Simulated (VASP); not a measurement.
# MgSe (F-43m) in VASP: single point with PBE

Aim: the single point of MgSe with PBE.

Program: VASP 6.6.1. These are calculated values, not measurements. Logs are shortened: lines on timing, memory, paths and dates and some standing lists are left out, and cuts for length are marked.

**1. The crystal as given**

It takes space group F-43m (No. 216, cubic). Conventional cell: a = 5.938 Å, b = 5.938 Å, c = 5.938 Å, α = 90.00°, β = 90.00°, γ = 90.00°. Se (site symmetry -43m) is surrounded by 4 Mg at 2.57 Å. Mg (site symmetry -43m) is surrounded by 4 Se at 2.57 Å.

The cell comes from a database or a generator and needn't be the stable form of this composition.

**2. Single point, PBE**

File run.py:

```python
from ase.calculators.vasp import Vasp
from ase.dft.bandgap import bandgap
from ase.io import read

atoms = read('MgSe.cif')
calc = Vasp(
    directory='calc',
    xc='pbe',
    pp='PBE',
    setups='recommended',
    pp_version='54',
    prec='Accurate',
    encut=520,
    ediff=1e-06,
    ismear=0,
    sigma=0.02,
    lreal=False,
    lasph=True,
    nelm=100,
    algo='Normal',
    isif=2,
    lwave=False,
    lcharg=False,
    kpts=[8, 8, 8],
    gamma=True,
)
atoms.calc = calc

print('energy (eV):', atoms.get_potential_energy())
print('free energy (eV):', atoms.get_potential_energy(force_consistent=True))
print('forces (eV/A):')
print(atoms.get_forces())
print('stress (eV/A^3, Voigt):', atoms.get_stress())
print('Fermi level (eV):', calc.get_fermi_level())
gap, top, bottom = bandgap(calc)
print('band gap (eV):', gap, 'from (spin, k, band)', top, 'to', bottom)
```

File MgSe.cif:

```cif
data_MgSe
_cell_length_a 4.19869781
_cell_length_b 4.19869781
_cell_length_c 4.19869781
_cell_angle_alpha 60.00000000
_cell_angle_beta 60.00000000
_cell_angle_gamma 60.00000000
_space_group_name_H-M_alt 'P1'
_space_group_name_Hall 'P 1'
_space_group_IT_number 1
loop_
_space_group_symop_operation_xyz
'x,y,z'
loop_
_atom_site_label
_atom_site_type_symbol
_atom_site_symmetry_multiplicity
_atom_site_Wyckoff_symbol
_atom_site_fract_x
_atom_site_fract_y
_atom_site_fract_z
_atom_site_occupancy
Se1 Se 1 a 0.7500000000 0.7500000000 0.7500000000 1
Mg1 Mg 1 a 0.0000000000 0.0000000000 0.0000000000 1
```

Potentials or basis: VASP PAW PBE potentials, release 54 (Se, Mg).

Started as:

```console
python run.py
```

Standard output:

```text
energy (eV): -7.51394923
free energy (eV): -7.51394923
forces (eV/A):
[[ 0.  0.  0.]
 [-0. -0. -0.]]
stress (eV/A^3, Voigt): [-0.00832586 -0.00832586 -0.00832586  0.         -0.         -0.        ]
Fermi level (eV): 0.80292046
band gap (eV): 2.6597 from (spin, k, band) (0, np.int64(0), np.int64(3)) to (0, np.int64(0), np.int64(4))
```

OUTCAR:

```text
ENCUT = 520.000000
   EDIFF = 1.00e-06
   GGA = PE
   PREC = Accurate
   ISIF = 2
   ISMEAR = 0
   NELM = 100
   LASPH = .TRUE.
   LREAL = .FALSE.

 ion  position               nearest neighbor table
   1  0.750  0.750  0.750-   2 2.57   2 2.57   2 2.57   2 2.57
   2  0.000  0.000  0.000-   1 2.57   1 2.57   1 2.57   1 2.57

  LATTYP: Found a face centered cubic cell.
 ALAT       =     5.9378553872

  Lattice vectors:

 A1 = (   4.1986978100,   0.0000000000,   0.0000000000)
 A2 = (   2.0993489050,   3.6361789663,   0.0000000000)
 A3 = (   2.0993489050,   1.2120596554,   3.4282224062)

Analysis of symmetry for initial positions (statically):
=====================================================================
 Subroutine PRICEL returns:
 Original cell was already a primitive cell.

 Routine SETGRP: Setting up the symmetry group for a
 face centered cubic supercell.

 Subroutine GETGRP returns: Found 24 space group operations
 (whereof 24 operations were pure point group operations)
 out of a pool of 48 trial point group operations.

The static configuration has the point symmetry T_d .

Analysis of symmetry for dynamics (positions and initial velocities):
=====================================================================
 Subroutine PRICEL returns:
 Original cell was already a primitive cell.

 Routine SETGRP: Setting up the symmetry group for a
 face centered cubic supercell.

 Subroutine GETGRP returns: Found 24 space group operations
 (whereof 24 operations were pure point group operations)
 out of a pool of 48 trial point group operations.

The dynamic configuration has the point symmetry T_d .

 Subroutine INISYM returns: Found 24 space group operations
 (whereof 24 operations are pure point group operations),
 and found     1 'primitive' translations

[... 129 lines left out ...]
 maximum number of plane-waves:      1424
   NGX = 15   NGY = 15   NGZ = 15

 number of electron       7.9999999 magnetization

 Free energy of the ion-electron system (eV)
  ---------------------------------------------------
  ext. energy  EPLUGINS =         0.00000000
  ---------------------------------------------------
  free energy    TOTEN  =        -7.51394923 eV

  energy without entropy =       -7.51394923  energy(sigma->0) =       -7.51394923

 E-fermi :   0.8029     XC(G=0):  -8.1998

 val. band max:        0.6956901209   @ k =   0.0000   0.0000   0.0000
 cond. band min:       3.3553945012   @ k =   0.0000   0.0000   0.0000
 fundamental gap:      2.6597043803
 Fermi energy:         0.8029204643

 k-point     1 :       0.0000    0.0000    0.0000
  band No.  band energies     occupation
      1     -10.9201      2.00000
      2       0.6957      2.00000
      3       0.6957      2.00000
      4       0.6957      2.00000
      5       3.3554      0.00000
      6       7.8215      0.00000
      7       7.8215      0.00000
      8       7.8215      0.00000
[... 243 lines left out ...]
 k-point    24 :      -0.3750    0.2500    0.1250
  band No.  band energies     occupation
      1     -10.2652      2.00000
      2      -2.1937      2.00000
      3      -0.6982      2.00000
      4      -0.0128      2.00000
      5       6.1340      0.00000
      6       6.5336      0.00000
      7       8.7991      0.00000
      8       9.0590      0.00000

 [... further k-points ...]

------------------------ aborting loop because EDIFF is reached ----------------------------------------

  FORCE on cell =-STRESS in cart. coord.  units (eV):
  Direction    XX          YY          ZZ          XY          YZ          ZX
  --------------------------------------------------------------------------------------
  -------------------------------------------------------------------------------------
  Total        0.4357703      0.4357703      0.4357703      0.0000000     -0.0000000      0.0000000
  in kB       13.3394945     13.3394945     13.3394945      0.0000000     -0.0000000      0.0000000
  external PRESSURE =      13.3394945 kB  Pullay stress =       0.0000000 kB

 VOLUME and BASIS-vectors are now :
 -----------------------------------------------------------------------------
  energy-cutoff  :      520.00
  volume of cell :       52.34
      direct lattice vectors                 reciprocal lattice vectors
     4.198697810  0.000000000  0.000000000     0.238169081 -0.137506983 -0.097232120
     2.099348905  3.636178966  0.000000000     0.000000000  0.275013966 -0.097232120
     2.099348905  1.212059655  3.428222406     0.000000000  0.000000000  0.291696361

 POSITION                                       TOTAL-FORCE (eV/Angst)
 -----------------------------------------------------------------------------------
      6.29805      3.63618      2.57117         0.000000      0.000000      0.000000
      0.00000      0.00000      0.00000        -0.000000     -0.000000     -0.000000
 -----------------------------------------------------------------------------------
    total drift:                                0.000000      0.000000      0.000000

  FREE ENERGIE OF THE ION-ELECTRON SYSTEM (eV)
  ---------------------------------------------------
  free  energy   TOTEN  =        -7.5139492292 eV

  energy  without entropy=       -7.5139492292  energy(sigma->0) =       -7.51394923
```

INCAR:

```text
ENCUT = 520.000000
SIGMA = 0.020000
EDIFF = 1.00e-06
ALGO = Normal
GGA = PE
PREC = Accurate
ISIF = 2
ISMEAR = 0
NELM = 100
LASPH = .TRUE.
LCHARG = .FALSE.
LWAVE = .FALSE.
LREAL = .FALSE.
```

Wall time 33 s (1 thread of AMD EPYC 7R43 (Zen 3), shared host); peak memory 0.15 GiB.

Results:

```yaml
Free_energy: -7.5139 eV
Pressure: 1.3 GPa
Band_gap_on_the_k_mesh: 2.66 eV, direct
```

**3. For comparison**

An earlier run on the cell as given: functional PBE; potentials or basis VASP PAW PBE potentials, release 64 (Se, Mg); cutoff 520 eV; k mesh 8 × 8 × 8; occupations fermi-dirac, width 0.05 eV; no spin polarisation.

* Pressure: 1.3 GPa
* Band gap on the k mesh: 2.66 eV, direct
